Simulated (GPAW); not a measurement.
Set up this calculation in GPAW 26.7.0, as an ASE script.

| Item | Value |
| --- | --- |
| Task | relaxation of the atoms |
| Functional | PBE |
| Potentials or basis | GPAW PAW data sets (gpaw-data 1.2.1) |
| Cutoff | 600 eV |
| Basis | pw |
| k mesh | 5 × 5 × 5 |
| Occupations | fermi-dirac, width 0.05 eV |
| Spin | no spin polarisation |
| Maxiter | 150 |
| Optimizer | BFGS |
| Fmax | 0.02 eV/Å |
| Max steps | 60 |
| Convergence | density=1e-05 forces=0.0001 |

The system is AlPt.

```
Pt Al
1.0
     4.87893    0.00000    0.00000
     0.00000    4.87893    0.00000
     0.00000    0.00000    4.87893
Pt Al
4 4
Direct
  0.84494 0.65506 0.34494
  0.65506 0.34494 0.84494
  0.34494 0.84494 0.65506
  0.15506 0.15506 0.15506
  0.15597 0.34403 0.65597
  0.34403 0.65597 0.15597
  0.65597 0.15597 0.34403
  0.84403 0.84403 0.84403
```

The cell is a database's computed one.

The input as run:

run.py

```python
from ase import Atoms
from ase.io import write
from ase.optimize import BFGS
from gpaw import GPAW, PW

atoms = Atoms(['Pt', 'Pt', 'Pt', 'Pt', 'Al', 'Al', 'Al', 'Al'],
              cell=[[4.87893207, 0.0, 0.0],
                    [0.0, 4.87893207, 0.0],
                    [0.0, 0.0, 4.87893207]],
              scaled_positions=[[0.84493694, 0.65506306, 0.34493694],
                                [0.65506306, 0.34493694, 0.84493694],
                                [0.34493694, 0.84493694, 0.65506306],
                                [0.15506306, 0.15506306, 0.15506306],
                                [0.1559679, 0.3440321, 0.6559679],
                                [0.3440321, 0.6559679, 0.1559679],
                                [0.6559679, 0.1559679, 0.3440321],
                                [0.8440321, 0.8440321, 0.8440321]],
              pbc=True)

calc = GPAW(mode=PW(600),
            xc='PBE',
            kpts={'size': (5, 5, 5), 'gamma': True},
            occupations={'name': 'fermi-dirac', 'width': 0.05},
            nbands=66,
            convergence={'density': 1e-05, 'forces': 0.0001},
            maxiter=150,
            txt='gpaw.txt')
atoms.calc = calc
opt = BFGS(atoms, trajectory='relax.traj', logfile='-')
done = opt.run(fmax=0.02, steps=60)
calc.write('gs.gpw')
write('result.traj', atoms)
print('Converged:', done)
print('Cell:', atoms.cell.cellpar().round(4))
print('Volume:', round(atoms.get_volume(), 4))
print(atoms.get_scaled_positions().round(5))
```

Potentials or basis: GPAW PAW data sets (gpaw-data 1.2.1), pw.

Command:

```bash
$ OMP_NUM_THREADS=1 python run.py
```

It gave:

```json
{
 "Energy gained by relaxing": "0.1 meV/atom",
 "Ionic steps": "3",
 "Largest force after relaxing": "0.004 eV/Å",
 "Band gap on the k mesh": "none (metal or under the smearing width)"
}
```

Caveat: the density grid can change from cell to cell, which puts small steps into energies and stress; the real-space grid changes only in steps as the cell moves.

Run time: 4.2 min on 1 thread of Arm Neoverse V2, on a shared host, peak memory 0.3 GiB.
